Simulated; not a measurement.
## Cs2O: frozen-core PAW against all-electron methods

```
Cs O
1.0
     2.12800    1.22860    6.33000
    -2.12800    1.22860    6.33000
     0.00000   -2.45720    6.33000
Cs O
2 1
Direct
  0.25600 0.25600 0.25600
  0.74400 0.74400 0.74400
  0.00000 0.00000 0.00000
```

Atoms are numbered in the order listed.

The cell is COD entry 9009127, as deposited and not checked against the literature; nothing was relaxed.

Spin–orbit coupling is left out, though it moves levels of the heavy atoms by tenths of an eV or more.

Methods: DFT, LDA, PAW with the program's default frozen-core files, scalar-relativistic; DFT, LDA, all-electron PAW with datasets made for the crystal, scalar-relativistic; DFT, LDA, all-electron LAPW, scalar-relativistic.

For PAW: a Γ-centred 8×8×8 k mesh, Fermi–Dirac smearing of 0.03 eV, cutoff 420 eV, no spin polarisation; the PAW files were made with PBE, and the program remakes their frozen cores for this functional. The crystal-made all-electron datasets (AE datasets) take a cutoff of 220 eV at this cell. LAPW targets a basis error of 1 meV/atom. The runs share mesh, smearing and spin set-up. Plane-wave (PAW) pressures include the program's estimate of the Pulay term.

Stress and pressure are positive in compression.

Levels count from the top of the valence band.

| quantity | PAW | AE datasets | LAPW |
| --- | --- | --- | --- |
| pressure (GPa) | -2.16 | -2.15 | -2.15 |
| stress xx (GPa) | -2.45 | -2.45 | -2.44 |
| stress zz (GPa) | -1.58 | -1.57 | -1.57 |
| force on Cs1, z (eV/Å) | 0.255 | 0.253 | 0.253 |
| band gap (eV) | 0.942 | 0.945 | 0.945 |
| highest filled level at F (eV) | -0.067 | -0.067 | -0.067 |
| lowest empty level at F (eV) | 2.288 | 2.289 | 2.289 |
| highest filled level at H2 (eV) | -0.161 | -0.161 | -0.161 |
| lowest empty level at H2 (eV) | 2.946 | 2.947 | 2.947 |
| highest filled level at T (eV) | -0.610 | -0.611 | -0.611 |
| lowest empty level at T (eV) | 2.400 | 2.404 | 2.404 |

PAW's pressure differs from the LAPW value by about 0.01 GPa or less. Datasets made for the crystal and LAPW share parts of one code, so their agreement isn't an independent check.

Cost: 3 timed runs behind this (inputs of 3 atoms) took 28 to 67 s of wall time each, on one thread of Arm Neoverse V1. Launch command: `dft run input.yaml --threads 1 --pin off --max-ram 4096MiB --backend cpu --events-out ev --progress --plain --runs-dir out`. The hosts were shared with other jobs. The program was a development build.
